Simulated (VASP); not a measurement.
Crystal: In2Au.

```
Au In
1.0
     0.00000    3.25100    3.25100
     3.25100    0.00000    3.25100
     3.25100    3.25100    0.00000
Au In
1 2
Cartesian
  0.0000 0.0000 0.0000
  4.8765 4.8765 4.8765
  1.6255 1.6255 1.6255
```

Base run:

```yaml
Program: VASP 6.6.1
Functional: BLYP
Potentials_or_basis: VASP PAW PBE potentials, release 64 (Au, In_d)
Cutoff: 520 eV
k_mesh: 7 × 7 × 7
Occupations: fermi-dirac, width 0.05 eV
Spin: no spin polarisation
```

Its results: pressure 12.5 GPa.

Task: The run is repeated on the same cell with these changes: functional from BLYP to PW91. What comes out?

Result: Pressure 6.3 GPa.

PW91 binds more tightly than BLYP, so the same cell stands under less pressure.

Caveats: the PAW data sets were made with another functional, which shifts forces and pressure a little.

Wall time of the runs with 3 atoms in the input: PW91 band structure, 2.7 min; BLYP band structure, 4.2 min. They ran on one MPI rank of Intel Xeon Platinum 8488C (Sapphire Rapids). This isn't a like-for-like benchmark. The hosts were shared, so the times are rough.
